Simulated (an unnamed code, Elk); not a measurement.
## unnamed-code LAPW against Elk on ZnSe

```xyz
2
Lattice="0.0000 2.8338 2.8338 2.8338 0.0000 2.8338 2.8338 2.8338 0.0000" Properties=species:S:1:pos:R:3 pbc="T T T"
Zn    0.0000    0.0000    0.0000
Se    4.2507    4.2507    4.2507
```

Atom numbers follow the list: Zn1, Se2.

The cell is COD entry 9008857, as deposited and not checked against the literature; nothing was relaxed.

Methods: DFT, PBE, all-electron LAPW, scalar-relativistic (unnamed code); DFT, PBE, all-electron APW+lo, Dirac cores, scalar-relativistic bands (Elk 11.2.3 with local patches).

For LAPW: a Γ-centred 8×8×8 k mesh, Fermi–Dirac smearing of 0.03 eV, basis error target 1 meV/atom, no spin polarisation. Elk uses a Γ-centred 7×7×7 k mesh, Fermi–Dirac smearing of 0.0272 eV, R·Kmax = 8 on the mean sphere radius, lmax = 10.

Levels are in eV from the valence-band top of each run, named by the unnamed code's filling and matched by band index.

```json
{"quantity": "band gap (eV)", "unnamed code": "1.290", "Elk": "1.279", "difference": "-0.011"}
{"quantity": "third level below zero at K (-0.375, 0.000, 0.375)", "unnamed code": "-4.712", "Elk": "-4.721", "difference": "-0.009"}
{"quantity": "highest filled level at K (-0.375, 0.000, 0.375)", "unnamed code": "-1.790", "Elk": "-1.793", "difference": "-0.003"}
{"quantity": "lowest empty level at K (-0.375, 0.000, 0.375)", "unnamed code": "3.589", "Elk": "3.586", "difference": "-0.003"}
{"quantity": "third level below zero at X (-0.500, -0.500, 0.000)", "unnamed code": "-4.748", "Elk": "-4.754", "difference": "-0.006"}
{"quantity": "highest filled level at X (-0.500, -0.500, 0.000)", "unnamed code": "-2.183", "Elk": "-2.186", "difference": "-0.003"}
{"quantity": "lowest empty level at X (-0.500, -0.500, 0.000)", "unnamed code": "2.989", "Elk": "2.991", "difference": "+0.002"}
{"quantity": "third level below zero at W (-0.500, -0.250, 0.250)", "unnamed code": "-4.680", "Elk": "-4.690", "difference": "-0.010"}
{"quantity": "highest filled level at W (-0.500, -0.250, 0.250)", "unnamed code": "-2.659", "Elk": "-2.662", "difference": "-0.003"}
{"quantity": "lowest empty level at W (-0.500, -0.250, 0.250)", "unnamed code": "5.483", "Elk": "5.488", "difference": "+0.005"}
{"quantity": "third empty level at W (-0.500, -0.250, 0.250)", "unnamed code": "6.972", "Elk": "6.963", "difference": "-0.009"}
```

**Question.** How closely do the listed levels (all under 8 eV) agree, and where least?

**Answer.** On average within 5 meV; the largest difference is 10 meV, for the third level below zero at W (-0.500, -0.250, 0.250). Mesh, smearing or basis can differ between the runs, so the differences give a measure of numerical error and don't rank the programs.

Wall time with 2 atoms in the input: unnamed code, 39 s, on one thread (processor not recorded). The unnamed code was a development build.
